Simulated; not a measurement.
## From band curvature to drive current

Plane-wave DFT, PBE, scalar-relativistic PAW potentials, cutoff 420 eV, no spin-orbit coupling; no spin polarisation. Relaxed crystals whose conduction band edge is a single valley at Γ; masses by central differences along the Cartesian axes of the standard setting.

| crystal | gap (eV) | gap kind | m_x | m_y | m_z (mₑ) |
| --- | --- | --- | --- | --- | --- |
| GaN (P6_3mc) | 1.71 | direct | 0.16 | 0.16 | 0.144 |
| In₂S₃ (R-3c) | 0.25 | indirect | 0.06 | 0.06 | 0.0617 |
| Si₃N₄ (P6_3/m) | 4.25 | indirect | 1.46 | 1.46 | 0.218 |
| TiO₂ (P4_2/mnm) | 1.86 | direct | 1.16 | 1.16 | 0.577 |
| InP (F-43m) | 0.44 | direct | 0.039 | 0.039 | 0.039 |

Task: Take a film 5 nm thick, normal along z, current along x, at 300 K. Work out the injection velocity, the density-of-states capacitance and the confinement shift.

Result: For a non-degenerate gas v_T = √(2k_BT/πm_x) = 5.38×10⁶ cm/s ÷ √(m_x/mₑ); one valley with both spins has C_Q = e²√(m_x m_y)/πħ² = 66.9 μF/cm² × √(m_x m_y)/mₑ; hard walls lift the first subband by ħ²π²/(2m_z t²) = 376 meV nm² ÷ (t² m_z/mₑ).
| crystal | v_T (10⁷ cm/s) | C_Q (μF/cm²) | shift (meV) |
| --- | --- | --- | --- |
| GaN (P6_3mc) | 1.34 | 10.7 | 104 |
| In₂S₃ (R-3c) | 2.20 | 4.0 | 244 |
| Si₃N₄ (P6_3/m) | 0.45 | 97.7 | 69 |
| TiO₂ (P4_2/mnm) | 0.50 | 77.6 | 26 |
| InP (F-43m) | 2.72 | 2.6 | 386 |

Task: With a gate oxide of 1 nm equivalent thickness (3.45 μF/cm²), which gives the most current per gate overdrive in the ballistic limit?

Result: The gate capacitance is the series value C_G = 1/(1/C_ox + 1/C_Q), and the current goes as C_G v_T: In₂S₃ (R-3c) 1.00, InP (F-43m) 0.99, GaN (P6_3mc) 0.86, TiO₂ (P4_2/mnm) 0.40, Si₃N₄ (P6_3/m) 0.36 (relative). For an isotropic mass C_G v_T peaks where C_Q = C_ox, at about 0.05 mₑ. This measure doesn't part those within 10 % of the top value: In₂S₃ (R-3c), InP (F-43m). C_Q is the degenerate value and v_T the non-degenerate one; at high drain bias only forward-going states fill, which halves C_Q, while degeneracy raises the velocity, so values within about 10 % of each other aren't ranked. Scattering and the charge centroid are left out, and so are side valleys, which confinement lifts less and can make the lowest. Members with gaps over 3 eV here are hard to dope and contact. In oxides whose conduction band is of d states, electrons tend to self-trap as polarons, and the band mass says little. Where the shift is over a third of the gap (In₂S₃ (R-3c), InP (F-43m)) the band isn't parabolic that far up, so the true shift is smaller and the mass larger. Semilocal functionals give gaps too small and so, as a rule, masses too light.

Cost: about 12 core-minutes for the runs cited, on AMD EPYC 9R45 (Zen 5), Arm Neoverse V1, Intel Xeon Processor @ 2.50GHz (Skylake/Cascade Lake) and other processors (shared hosts).